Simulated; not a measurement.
# Al on a N site in AlGaN₂

The calculation used DFT PBE, scalar-relativistic, plane waves, PAW. (420 eV cutoff, 4×4×4 k-mesh, Gaussian smearing of 0.01 eV, collinear spin in charge -1 alone)

Host crystal, relaxed:

```
CELL_PARAMETERS angstrom
3.17222 0.00000 0.00000
-1.58611 2.74722 0.00000
0.00000 0.00000 5.14278
ATOMIC_POSITIONS crystal
Al 0.00000 0.00000 0.99930
Ga 0.66667 0.33333 0.49727
N 0.66667 0.33333 0.11166
N 0.00000 0.00000 0.62817
```

Supercell of 16 atoms, rows in host cell vectors: 0 0 1; 2 0 0; 0 2 0. Atoms relax at the host's cell, keeping the symmetry that the supercell leaves at the site. The cell is small, so energies carry finite-size errors of tenths of an eV. The host's Kohn–Sham gap is 2.69 eV.

Starting moments were lost in some runs.

Defect: Al on a N site at (0.667, 0.333, 0.112) of the host cell, charge -1.

Q: Give the relaxed supercell.

A:
```
CELL_PARAMETERS angstrom
0.00000 0.00000 5.14278
6.34444 0.00000 0.00000
-3.17222 5.49445 0.00000
ATOMIC_POSITIONS crystal
Al 0.97642 0.51680 0.53359
Al 0.97642 0.51680 0.98320
Al 0.97695 0.00000 0.50000
Al 0.97642 0.96641 0.98320
Ga 0.66659 0.33333 0.16667
Ga 0.47269 0.33226 0.66613
Ga 0.47269 0.83387 0.16774
Ga 0.47269 0.83387 0.66613
Al 0.20010 0.33333 0.16667
N 0.09632 0.32679 0.66340
N 0.09632 0.83660 0.17321
N 0.09632 0.83660 0.66340
N 0.61917 0.51501 0.53003
N 0.61917 0.51501 0.98499
N 0.60814 0.00000 0.50000
N 0.61917 0.96997 0.98499
```
Around the defect: 3 Al at 2.32 Å, 1 Ga at 2.40 Å, 3 N at 2.94 Å. The run ended with a moment of 0.02 μB, which may not be the ground spin state.

Wall time of the runs with 16 atoms in the input, where recorded: PBE single point, 8.1 s; PBE relaxation (3 runs), 45 to 92 s each. They ran on 4 threads of Intel Xeon at 2.5 GHz (Skylake/Cascade Lake). Launch command: `dft run input.yaml --threads 4 --pin off --max-ram 10240MiB --backend cpu --events-out ev --progress --plain --runs-dir out`. This isn't a like-for-like benchmark. The machines were shared, and the program was a development build.
